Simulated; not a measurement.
TiSi: phonons with PBE

The system is TiSi.

```xyz
2
Lattice="3.7989 0.0000 0.0000 0.0000 1.8067 2.1395 0.0000 -1.8067 2.1395" Properties=species:S:1:pos:R:3 pbc="T T T"
Ti    0.0000    0.0000    0.1919
Si    1.8995    0.0000    2.3819
```

The cell comes from a database or a generator and needn't be the stable form of this composition.

| Item | Value |
| --- | --- |
| Program | unnamed code |
| Task | phonons |
| Functional | PBE |
| Potentials or basis | built-in PAW |
| Cutoff | 420 eV (not typed: the program's choice for these potentials) |
| k mesh | 6 × 8 × 8 |
| Occupations | fermi-dirac, width 0.05 eV |
| Spin | no spin polarisation |
| q mesh | 2 × 2 × 2 |
| Path | [["G", "X", "S", "R", "A", "Z", "G", "Y", "X1", "A1", "T", "Y"], ["Z", "T"]] |
| Points for each segment of the path | 8 |

The band gap on the k mesh is none (metal or under the smearing width) and the highest phonon frequency is 386 cm⁻¹. The most unstable mode is 67i cm⁻¹.

Levels at points of the mesh, in eV from the Fermi level:
```csv
k point,band 6,band 7,band 8,band 9,band 10,band 11
"(0.00, 0.00, 0.00)",-2.36,-1.61,-1.08,1.63,2.35,2.83
"(0.00, 0.00, -0.50)",-6.28,-2.81,-0.87,1.73,2.30,4.21
"(0.00, -0.50, -0.50)",-3.82,-1.37,-1.27,-0.84,-0.25,2.92
"(-0.50, 0.00, 0.00)",-6.44,-0.78,0.56,0.61,1.73,2.92
"(-0.50, 0.00, -0.50)",-4.74,-2.60,-1.71,1.41,1.79,1.89
"(-0.50, -0.50, -0.50)",-3.78,-3.26,-3.22,2.12,2.46,2.77
```

Phonon frequencies in cm⁻¹ (negative: imaginary):
| q point | frequencies |
| --- | --- |
| (0.000, 0.000, 0.000) | 0 0 0 109 313 345 |
| (0.000, 0.000, -0.500) | 106 148 237 291 298 324 |
| (0.000, -0.500, -0.500) | 163 207 263 264 349 386 |
| (-0.500, 0.000, 0.000) | 101 113 196 208 257 319 |
| (-0.500, 0.000, -0.500) | -67 168 173 235 345 379 |
| (-0.500, -0.500, -0.500) | 133 200 257 276 294 346 |

It took 2.6 min on 2 threads of Intel(R) Xeon(R) Processor @ 2.50GHz (Skylake/Cascade Lake), on a shared host, peak memory 0.52 GiB.

Caveat: some modes are imaginary; the q mesh is small, so phonon branches between its points and thermal values are rough.
